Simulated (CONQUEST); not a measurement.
## SrGaSnH under changes of volume

One of the cells (22.587 Å³/atom); the others are scaled copies at fixed shape and fractional positions:

```
Sn Sr Ga H
1.0
     4.48290    0.00000    0.00000
     0.00000    5.19120    0.00000
     0.00000    0.00000    7.76461
Sn Sr Ga H
2 2 2 2
Direct
  0.00000 0.45210 0.66667
  0.50000 0.45210 0.16667
  0.00000 0.00000 0.00000
  0.50000 0.00000 0.50000
  0.00000 0.60060 0.33333
  0.50000 0.60060 0.83333
  0.00000 0.93660 0.33333
  0.50000 0.93660 0.83333
```

```yaml
Program: CONQUEST 1.3
Functional: PBE
Potentials_or_basis: PseudoDojo NC PBE, DZP, grid of 48 × 60 × 80 points
k_mesh: 6 × 5 × 4
Occupations: fermi-dirac, width 0.05 eV
Spin: no spin polarisation
```

```csv
volume (Å³/atom),energy over the lowest point (meV/atom),pressure (GPa),gap on the mesh (eV),largest force (eV/Å)
21.232,15.89,3.5,0.54,0.252
21.683,7.59,2.4,0.54,0.194
22.135,2.29,1.3,0.53,0.142
22.587,0.00,0.3,0.53,0.090
23.039,0.23,-0.5,0.51,0.041
23.490,2.61,-1.2,0.48,0.019
23.942,?,?,?,?
```

Question: What does the run at 23.942 Å³/atom give?

Answer: Energy over the lowest point 7.10 meV/atom; pressure -1.9 GPa; gap on the mesh 0.42 eV; largest force 0.037 eV/Å.

Worked out: A Birch-Murnaghan fit of order 3 (a polynomial in V^(-2/3)) to the other rows has its minimum at 22.77 Å³/atom with B0 = V·E''(V) = 43 GPa and B' = 4.9 at fixed shape and positions, which overstates the stiffness. It gives 7.06 meV/atom at 23.942 Å³/atom, against the run's 7.10, and -dE/dV = -1.9 GPa, against -1.9. A parabola through the other rows of the gap, of slope -1.73 eV per unit of ln V there, extrapolates to 0.45 eV, against the run's 0.42.

Energies are extrapolated to zero smearing.

Caveats: spin-orbit coupling is left out, which moves the levels of the heavy elements; an odd mesh through Γ misses points on the zone boundary, where band edges often lie; the basis of atomic orbitals isn't converged, which shifts pressures, moduli and gaps.

Timing: 7 timed runs behind this (PBE equation of state) took 93 s to 1.9 min of wall time each (median 1.8 min), on one thread of AMD EPYC 9R45 (Zen 5). Launch command: `Conquest`. The hosts were shared, so the times are rough.
